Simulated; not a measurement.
**GaP: the effect of exact exchange**

The system is GaP.

```
CELL_PARAMETERS angstrom
3.84172 0.00000 0.00000
-1.92086 3.32703 0.00000
0.00000 0.00000 6.33293
ATOMIC_POSITIONS crystal
Ga 0.33333 0.66667 0.00005
Ga 0.66667 0.33333 0.50005
P 0.33333 0.66667 0.37395
P 0.66667 0.33333 0.87395
```

Measurements of this composition are mostly on another form, of space group No. 216.

Alike in all runs:

| Quantity | Value |
| --- | --- |
| Program | unnamed code |
| Task | single point |
| Functional | HSE06 form with a typed share of exact exchange |
| Potentials or basis | built-in PAW |
| Cutoff | 420 eV (not typed: the program's choice for these potentials) |
| k mesh | 4 × 4 × 2 |
| Occupations | fermi-dirac, width 0.05 eV |
| Spin | no spin polarisation |

```tsv
exact exchange	gap on the mesh (eV)	pressure (GPa)
0.05	?	?
0.1	1.69	2.0
0.15	1.86	1.6
0.2	2.04	1.3
0.25	2.22	0.9
0.3	2.40	0.6
0.4	2.72	0.0
0.5	3.05	-0.6
```

Question: What does the run with exact exchange 0.05 give?

Answer: gap on the mesh 1.52 eV; pressure 2.3 GPa.

Worked out: A parabola through the other rows of the gap on the mesh, of slope 3.71 eV per unit of exact exchange there, extrapolates to 1.50 eV, against the run's 1.52. A straight line through the other rows of the pressure, of slope -6.45 GPa per unit of exact exchange, extrapolates to 2.3 GPa, against the run's 2.3.

Caveats: all runs use coarse meshes; the PAW data sets come from PBE, with cores solved anew for the run's functional, which leaves a small shift of forces and pressure; the thresholds are loose for stress.

A k mesh can miss the band edges.

Run times: 8 timed runs behind this (inputs of 4 atoms) needed 23 to 33 s of wall time each (median 26 s), on 2 threads of Arm Neoverse N1. Launch command: `dft run input.yaml --threads 2 --pin off --max-ram 5632MiB --backend cpu --events-out ev --progress --plain --runs-dir out`. The hosts were shared with other jobs. The program was a development build.
